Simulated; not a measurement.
Runs of the program on LuH2. Symmetry: Fm-3m, No. 225, cubic system. The conventional cell has a = 5.033 Å, b = 5.033 Å, c = 5.033 Å, α = 90.00°, β = 90.00°, γ = 90.00°. Lu (site symmetry m-3m) is surrounded by 8 H at 2.18 Å. Around H (site symmetry -43m) lie 4 Lu at 2.18 Å.

```csv
task,level,spin,cell,k mesh,cutoff (eV),points for each segment of the path,gap on the mesh (eV),pressure (GPa),relaxed volume (Å³/atom)
relaxation of cell and atoms,revPBE,off,relaxed,9 × 9 × 9,420,-,-,0.0,10.76
band structure,revPBE,off,as given,9 × 9 × 9,420,14,none,1.1,-
relaxation of cell and atoms,BLYP,off,relaxed,9 × 9 × 9,420,-,none,0.0,(b)
band structure,r2SCAN,off,as given,9 × 9 × 9,500,14,none,(a),-
band structure,BLYP,off,as given,9 × 9 × 9,420,14,none,2.0,-
band structure,r2SCAN,"SOC, no magnetisation",as given,7 × 7 × 7,500,14,none,-2.6,-
```

Alike in all rows: potentials or basis built-in PAW; smearing fermi-dirac 0.05 eV.

Task: Estimate the missing entries.

Result: (a) -2.2; (b) 10.86.

Caveats: the PAW data sets come from PBE, with cores solved anew for the run's functional, which leaves a small shift of forces and pressure; spin-orbit coupling is left out, which moves the levels of the heavy elements (some runs); the plane-wave basis is chosen anew once the cell has moved, so the energies of steps on either side of that aren't comparable (some runs).

A k mesh can miss the band edges, and rows without SOC leave out spin-orbit coupling on Lu.

A gap of «none» marks a metal or a gap under the smearing width.

Runs at the PBE level aren't shown here.

Wall-clock times with 3 atoms in the input: BLYP band structure, 0.82 s; revPBE band structure, 1 s; revPBE cell relaxation, 1.3 s; r2SCAN band structure, 1.3 s; BLYP cell relaxation, 1.8 s; r2SCAN band structure with spin-orbit coupling, 8.6 s. They ran on 2 threads of AMD EPYC 9R45 (Zen 5). The times give a sense of scale, and aren't a controlled comparison. The hosts were shared with other jobs. The program was a development build.
